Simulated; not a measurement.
# MnGaFe2: trial inputs, part 2 of 3

The task: vary one input for MnGaFe2 at random, run each variation, and where one fails, undo its changes one group at a time.

DFT PBE, scalar-relativistic, plane waves, PAW for the reference; the trials change it, as their inputs show. Earlier steps stand in the parts before.

These settings were drawn at random to show what each does; none of the numbers is a converged property of the crystal.

The input of step 2, to which the differences refer:

```yaml
crystal:
  lattice:
    - [-1.840352, 1.840352, 3.478408]
    - [1.840352, -1.840352, 3.478408]
    - [1.840352, 1.840352, -3.478408]
  atoms:
    - { symbol: Mn, position: [0.5, 0.5, 0.0], spin: 4.0 }
    - { symbol: Ga, position: [0.0, 0.0, 0.0] }
    - { symbol: Fe, position: [0.75, 0.25, 0.5], spin: 4.0 }
    - { symbol: Fe, position: [0.25, 0.75, 0.5], spin: 4.0 }
basis:
  ecutwfc: 420
kpoints:
  mp_grid: { grid: [6, 6, 6] }
hamiltonian:
  xc: pbe
scf:
  occupations: { method: gaussian, width: 0.1 }
  lower_state_search: "off"
output:
  forces: true
  stress: true
  eigenvalues: true
  populations: true
magnetization:
  spin_polarized: true
```

### 5 Trial 2, with the dispersion correction set back

Contents of input.yaml:

```yaml
crystal:
  lattice:
    - [-1.8464661712, 1.8464661712, 3.4899642577]
    - [1.8464661712, -1.8464661712, 3.4899642577]
    - [1.8464661712, 1.8464661712, -3.4899642577]
  atoms:
    - { symbol: Mn, position: [0.5, 0.5, 0.0], spin: 1.46 }
    - { symbol: Ga, position: [0.0, 0.0, 0.0] }
    - { symbol: Fe, position: [0.75, 0.25, 0.5], spin: 1.63 }
    - { symbol: Fe, position: [0.25, 0.75, 0.5], spin: 1.63 }
total_charge: 0.1
basis:
  ecutwfc: 420
kpoints:
  mp_grid: { grid: [2, 2, 2] }
hamiltonian:
  xc: rpbe
scf:
  occupations: { method: gaussian, width: 0.1 }
  lower_state_search: "off"
  max_iter: 74
output:
  forces: true
  stress: true
  eigenvalues: true
  populations: true
magnetization:
  spin_polarized: true
```

Launch:

```console
$ dft run input.yaml --threads 1 --pin off --max-ram 1331MiB --backend cpu --events-out ev --progress --plain --runs-dir out
```

The log of the run:

```text
Warning: RAYON_NUM_THREADS=1 ignored (pool sized by the plan → 1); use --threads N
Engine: dft, x86_64-unknown-linux-gnu
Pseudopotentials: kind: paw
Pseudopotential: Mn, paw, valence charge 15, recommended cutoff 420 eV (normal), Mn.paw
Pseudopotential: Ga, paw, valence charge 13, recommended cutoff 420 eV (normal), Ga.paw
Pseudopotential: Fe, paw, valence charge 16, recommended cutoff 420 eV (normal), Fe.paw
Functional definition: RPBE
  parameter kappa = 0.804
  parameter beta = 0.06672455060314922
  exchange = rpbe_x(kappa = kappa, mu = beta*pi^2/3)
  correlation = pbe_c(beta = beta)
Crystal: 4 atoms, lattice volume = 47.595 Å³
Basis set: ecut = 420 eV, 935 PW (Γ), exchange–correlation on 60×60×60 points (8 copies of the dense FFT grid, shifted against one another)
Bands: 39, of which v1, the nominal top of the filled ones, is band 30 counted from 1 (29 counted from 0)
Symmetry: 16 space group operations
Space group: I4/mmm (ITA 139), of the structure as read, at distance tolerance 3.6e-5 Å
Magnetic group: BNS 139.531 (UNI 1191), of the structure as read, at distance tolerance 3.6e-5 Å
k-points: 4 of 8
Non-local potential: Mn, projectors of the file, l = 0: 3, l = 1: 2, l = 2: 3, l = 3: 1
Non-local potential: Ga, projectors of the file, l = 0: 2, l = 1: 2, l = 2: 3, l = 3: 1
Non-local potential: Fe, projectors of the file, l = 0: 3, l = 1: 2, l = 2: 3, l = 3: 1
PAW form: soft (Blöchl's): semilocal exchange-correlation on the pseudo side does not see the compensation charge
PAW frozen core: Mn, regenerated for the run's functional, and the local potential with it (the file was generated under x = pbe(κ = 0.804, μ = 0.2195149727645171), c = pbe(β = 0.06672455060314922))
PAW frozen core: Ga, regenerated for the run's functional, and the local potential with it (the file was generated under x = pbe(κ = 0.804, μ = 0.2195149727645171), c = pbe(β = 0.06672455060314922))
PAW frozen core: Fe, regenerated for the run's functional, and the local potential with it (the file was generated under x = pbe(κ = 0.804, μ = 0.2195149727645171), c = pbe(β = 0.06672455060314922))
PAW one-centre angular grid: Mn, 590 points (default); XC on 64 Gauss nodes
PAW one-centre angular grid: Ga, 590 points (default); XC on 64 Gauss nodes
PAW one-centre angular grid: Fe, 590 points (default); XC on 64 Gauss nodes
Initial density: superposition of atomic densities (chi_scale 0.1, normalization cell)
Starting moments: Σ|m| = 4.72 μB on 3 of 4 sites
Initial wavefunctions: pseudopotential atomic-orbital guess
Functional: x = rpbe, c = pbe(β = 0.06672455060314922)
SCF iter   1: F=—  HF=-16664.163421 eV  |F-HF|=—  |Δ(HF+E_count)|=         —  Δρ=7.90e-2 (↑4.22e-2 ↓7.90e-2)  dr2=7.02e0  dr2_m=5.17e-1  M=3.639 μB ∫|m|=3.774 μB  β_m=0.30  ethr=3.10e-3  ⟨swp⟩=6.1  Hψ=1042  notcnv=0  defer=2
preconditioner: auto → Kerker (q_TF=auto, 2.835 Å⁻¹)  [metal: Δε(μ)=0.058 eV  Ē_g=8.676 eV  σ=0.100 eV  W_gap=0.32  n_scr=14 (ndim 8)  ℏωp=32.2 eV  f_vac=0.000  D(μ)=6.79/eV (n_scr^D=104)]
spin=Collinear: Kerker preconditioning applied to the charge; magnetization (m = ρ↑ − ρ↓) channel mixes plain (no charge-response kernel on spin).
SCF iter   2: F=—  HF=-16665.160290 eV  |F-HF|=—  |Δ(HF+E_count)|=   9.97e-1  Δρ=1.43e-1 (↑1.14e-1 ↓1.43e-1)  dr2=3.28e1  dr2_m=2.44e-1  M=4.602 μB ∫|m|=4.675 μB  β_m=0.30  ethr=3.10e-3  ⟨swp⟩=3.2  Hψ=556  notcnv=0  defer=17
SCF iter   3: F=—  HF=-16663.947678 eV  |F-HF|=—  |Δ(HF+E_count)|=    1.21e0  Δρ=2.82e-2 (↑2.65e-2 ↓2.82e-2)  dr2=5.57e-1  dr2_m=2.12e-1  M=4.244 μB ∫|m|=4.419 μB  β_m=0.30  ethr=3.10e-3  ⟨swp⟩=3.0  Hψ=492  notcnv=0  defer=17
SCF iter   4: F=—  HF=-16663.846675 eV  |F-HF|=—  |Δ(HF+E_count)|=   1.01e-1  Δρ=2.94e-2 (↑1.49e-2 ↓2.94e-2)  dr2=3.57e-1  dr2_m=1.55e-1  M=4.187 μB ∫|m|=4.402 μB  β_m=0.30  ethr=9.30e-4  ⟨swp⟩=2.8  Hψ=528  notcnv=0  defer=15
SCF iter   5: F=—  HF=-16663.890531 eV  |F-HF|=—  |Δ(HF+E_count)|=   4.39e-2  Δρ=2.07e-2 (↑2.07e-2 ↓1.72e-2)  dr2=1.10e-2  dr2_m=1.53e-1  M=4.406 μB ∫|m|=4.624 μB  β_m=0.30  ethr=5.96e-4  ⟨swp⟩=2.1  Hψ=397  notcnv=0  defer=15
SCF iter   6: F=—  HF=-16663.935307 eV  |F-HF|=—  |Δ(HF+E_count)|=   4.48e-2  Δρ=1.59e-2 (↑1.59e-2 ↓1.57e-2)  dr2=3.71e-3  dr2_m=1.05e-1  M=4.460 μB ∫|m|=4.694 μB  β_m=1.00  ethr=1.84e-5  ⟨swp⟩=2.6  Hψ=529  notcnv=0  defer=15
SCF iter   7: F=—  HF=-16663.963830 eV  |F-HF|=—  |Δ(HF+E_count)|=   2.85e-2  Δρ=5.64e-3 (↑4.77e-3 ↓5.64e-3)  dr2=2.83e-3  dr2_m=1.03e-2  M=4.566 μB ∫|m|=4.842 μB  β_m=1.00  ethr=6.19e-6  ⟨swp⟩=2.2  Hψ=604  notcnv=0  defer=15
SCF iter   8: F=—  HF=-16663.981733 eV  |F-HF|=—  |Δ(HF+E_count)|=   1.79e-2  Δρ=3.17e-3 (↑2.48e-3 ↓3.17e-3)  dr2=1.66e-3  dr2_m=2.61e-3  M=4.622 μB ∫|m|=4.914 μB  β_m=0.30  ethr=4.72e-6  ⟨swp⟩=2.1  Hψ=526  notcnv=0  defer=15
Mixer restart at iter 8: flushing history
spin-set hold released at iteration 8 (site moments contracting): the magnetisation degrees of freedom join the quasi-Newton model from the next iteration; the mixer history was flushed
SCF iter   9: F=—  HF=-16664.000465 eV  |F-HF|=—  |Δ(HF+E_count)|=   1.87e-2  Δρ=3.09e-3 (↑2.50e-3 ↓3.09e-3)  dr2=1.71e-3  dr2_m=2.78e-3  M=4.634 μB ∫|m|=4.931 μB  β_m=0.65  ethr=2.77e-6  ⟨swp⟩=2.0  Hψ=540  notcnv=0  defer=15
SCF iter  10: F=—  HF=-16664.032187 eV  |F-HF|=—  |Δ(HF+E_count)|=   3.17e-2  Δρ=1.07e-2 (↑9.92e-3 ↓1.07e-2)  dr2=2.00e-1  dr2_m=1.96e-3  M=4.659 μB ∫|m|=4.985 μB  β_m=0.34  ethr=2.77e-6  ⟨swp⟩=2.6  Hψ=613  notcnv=0  defer=15  recentre
SCF iter  11: F=—  HF=-16664.021584 eV  |F-HF|=—  |Δ(HF+E_count)|=   1.06e-2  Δρ=2.09e-3 (↑1.36e-3 ↓2.09e-3)  dr2=5.81e-4  dr2_m=1.21e-3  M=4.650 μB ∫|m|=4.967 μB  β_m=0.55  ethr=2.77e-6  ⟨swp⟩=2.4  Hψ=645  notcnv=0  defer=15
SCF iter  12: F=—  HF=-16664.022890 eV  |F-HF|=—  |Δ(HF+E_count)|=   1.31e-3  Δρ=1.25e-3 (↑8.17e-4 ↓1.25e-3)  dr2=4.17e-4  dr2_m=3.69e-4  M=4.653 μB ∫|m|=4.976 μB  β_m=0.67  ethr=9.70e-7  ⟨swp⟩=2.0  Hψ=523  notcnv=0  defer=15
SCF iter  13: F=—  HF=-16664.022991 eV  |F-HF|=—  |Δ(HF+E_count)|=   1.01e-4  Δρ=6.48e-4 (↑3.35e-4 ↓6.48e-4)  dr2=2.06e-4  dr2_m=7.18e-5  M=4.653 μB ∫|m|=4.977 μB  β_m=0.76  ethr=6.96e-7  ⟨swp⟩=2.4  Hψ=510  notcnv=0  defer=15
SCF iter  14: F=—  HF=-16664.023022 eV  |F-HF|=—  |Δ(HF+E_count)|=   3.06e-5  Δρ=3.17e-4 (↑1.17e-4 ↓3.17e-4)  dr2=3.20e-5  dr2_m=1.85e-5  M=4.653 μB ∫|m|=4.977 μB  β_m=0.88  ethr=3.43e-7  ⟨swp⟩=2.2  Hψ=421  notcnv=0  defer=15
SCF iter  15: F=—  HF=-16664.023033 eV  |F-HF|=—  |Δ(HF+E_count)|=   1.11e-5  Δρ=8.61e-5 (↑8.61e-5 ↓5.85e-5)  dr2=3.47e-6  dr2_m=1.27e-6  M=4.653 μB ∫|m|=4.975 μB  β_m=0.83  ethr=5.34e-8  ⟨swp⟩=2.2  Hψ=450  notcnv=0  defer=15
SCF iter  16: F=—  HF=-16664.023032 eV  |F-HF|=—  |Δ(HF+E_count)|=   1.16e-6  Δρ=5.24e-5 (↑5.24e-5 ↓2.93e-5)  dr2=1.79e-6  dr2_m=3.24e-7  M=4.653 μB ∫|m|=4.975 μB  β_m=0.85  ethr=5.79e-9  ⟨swp⟩=2.2  Hψ=447  notcnv=0  defer=15
SCF iter  17: F=—  HF=-16664.023032 eV  |F-HF|=—  |Δ(HF+E_count)|=   1.42e-7  Δρ=2.11e-5 (↑2.07e-5 ↓2.11e-5)  dr2=7.44e-7  dr2_m=3.00e-8  M=4.653 μB ∫|m|=4.975 μB  β_m=0.93  ethr=2.99e-9  ⟨swp⟩=2.1  Hψ=395  notcnv=0  defer=15
SCF iter  18: F=—  HF=-16664.023032 eV  |F-HF|=—  |Δ(HF+E_count)|=   5.24e-9  Δρ=1.26e-5 (↑1.26e-5 ↓1.04e-5)  dr2=2.41e-7  dr2_m=7.86e-9  M=4.653 μB ∫|m|=4.975 μB  β_m=0.96  ethr=1.24e-9  ⟨swp⟩=1.2  Hψ=307  notcnv=0  defer=15
SCF iter  19: F=-16664.023031 eV  HF=-16664.023032 eV  |F-HF|=4.10e-8  |Δ(HF+E_count)|=   2.44e-9  Δρ=5.53e-6 (↑4.08e-6 ↓5.53e-6)  dr2=4.33e-8  dr2_m=7.18e-10  M=4.653 μB ∫|m|=4.975 μB  ethr=1.67e-10  ⟨swp⟩=8.5  Hψ=1201  notcnv=0
SCF 1 converged in 19 iterations: F = -16664.023031 eV  dr2 = 4.33e-8
SCF converged after 19 iterations
Magnetization: 4.6527 μB (32.2763 up, 27.6237 down)
Absolute magnetization: 4.9722 μB (∫|ρ↑−ρ↓|, with the PAW one-centre terms)
Spin contamination: 0.0874 ħ² per cell (⟨S²⟩ above its minimum at these occupations)
Per-site moments (μB) at R_I (Å): [(1.9235036758179722, 1.047977333595065), (-0.06237576081970241, 1.047977333595065), (1.4006623401432268, 1.047977333595065), (1.4006623401432263, 1.047977333595065)]
Free energy (F): -16664.023031 eV
Harris-Foulkes:  -16664.023032 eV  (|F-HF|=4.10e-8)
Internal energy: -16664.007231 eV  (E = F + TS)
E sigma→0 (E₀):  -16664.015131 eV
Entropy (-TS):   -0.015800 eV (-3.950 meV/atom)
Fermi energy:    17.725358 eV
--- Per-component energies (eV) ---
  E_band       = -582.663359
  E_kinetic    = 1126.026290
  E_local      = -7409.293983  (includes V_loc(G=0)·N_el)
  E_nonlocal   = 1097.113933
  E_hartree    = 3207.047067
  E_xc         = -420.312247
  E_vxc        = -508.799643  (∫ρ·V_xc dr)
  E_paw        = -6038.936441  (= ΣΔE_a)
  E_vpaw       = -1301.805317  (= ΣTr[D̂ρ^β])
  E_aug_tail   = 0.001437  (compensation charges beyond the density's cutoff)
  E_ewald      = -8225.383292
  E_core_change = -0.269995  (= ΣΔE_core)
  E_smearing   = -0.015800  (= −TS)
  E_closure    = -0.000000  (closes the sum)
  E_deformation_potential = 2.711638  (in the stress; not in F)
  Σ components = -16664.023031   (vs F -16664.023031, Δ=0.00e0)
--- Forces (eV/Å), atoms counted from 1 ---
  atom   1  Mn    -0.00000000     0.00000000     0.00000000
  atom   2  Ga    -0.00000000     0.00000000     0.00000000
  atom   3  Fe     0.00000000    -0.00000000     0.00000000
  atom   4  Fe     0.00000000     0.00000000     0.00000000
  max |Σ_I F_I| component: 2.78e-18 eV/Å
--- Stress (GPa, compression-positive) ---
        4.676389       0.000000       0.000000
        0.000000       4.676389      -0.000000
        0.000000      -0.000000       6.732178
  P = ⅓ Tr σ = 5.3617 GPa (53.617 kbar)
--- Band table (eV; the first three rows and the last of 8) ---
  k-point 0 ↑: bands = ["-70.1351", "-70.1028", "-62.5502", "-36.2778", "-36.2778", "-36.1408", "-36.1408", "-35.9195", "-35.8894", "-31.2449", "-31.2449", "-31.2023", "3.2487", "3.2571", "3.2730", "3.2730", "3.2735", "7.3235", "13.3771", "13.4590", "14.2434", "14.3939", "14.3939", "15.3506", "15.4941", "15.4941", "16.5385", "16.7880", "16.7906", "16.9182", "17.3036", "17.3036", "17.9293", "19.2403", "22.9375", "22.9375", "23.3990", "24.3444", "24.3444"]
  k-point 1 ↑: bands = ["-70.1188", "-70.1186", "-62.5501", "-36.2981", "-36.2956", "-36.1270", "-36.1266", "-35.9085", "-35.8998", "-31.2505", "-31.2453", "-31.2032", "3.2268", "3.2345", "3.2751", "3.3214", "3.3397", "10.5874", "12.5750", "13.8587", "14.2007", "14.6400", "15.0789", "15.2342", "15.4116", "15.8322", "15.9712", "15.9933", "16.1330", "16.4619", "16.8768", "16.9201", "17.3114", "17.6855", "17.7650", "18.7736", "21.4345", "22.9924", "27.6965"]
  k-point 2 ↑: bands = ["-70.1188", "-70.1188", "-62.5502", "-36.2132", "-36.2115", "-36.2102", "-36.2091", "-35.9053", "-35.9025", "-31.2485", "-31.2441", "-31.2042", "3.2536", "3.2731", "3.2737", "3.2750", "3.3284", "9.9930", "11.5540", "13.4869", "14.0844", "14.5645", "14.8058", "14.9790", "15.3846", "15.7157", "15.9837", "16.0432", "16.1532", "16.5969", "16.7409", "16.7452", "17.8827", "17.9879", "20.1520", "21.1806", "23.7785", "24.6787", "24.7386"]
  k-point 3 ↓: bands = ["-68.5103", "-68.4771", "-60.3815", "-34.6120", "-34.6120", "-34.4847", "-34.4611", "-34.4611", "-34.4437", "-29.1746", "-29.0577", "-29.0577", "3.1990", "3.2615", "3.2615", "3.2640", "3.2647", "9.5592", "11.4632", "14.5579", "15.1253", "15.4598", "15.4598", "15.5255", "17.4015", "17.4015", "17.5673", "18.2959", "18.2959", "18.4676", "18.9926", "19.0038", "19.3479", "19.3479", "19.5286", "19.5398", "24.9802", "26.2053", "29.0482"]
--- Löwdin populations: 4 sites ---
  site symbol       q [e]    m [muB]
     0     Mn     14.4593     2.0482
     1     Ga     13.8571    -0.1852
     2     Fe     15.5614     1.4234
     3     Fe     15.5614     1.4234
  spilling = 0.007692 (of n_electrons = 59.900000)
```

It took 7.9 s on 1 thread of an x86-64 CPU, shared host; peak memory 0.36 GiB.

The run converges in 19 SCF iterations on 4 irreducible k-points: pressure 5.36 GPa (with the neutralising background of the charged cell), no gap on the mesh, cell moment 4.65 μB.

[end of part 2 of 3]
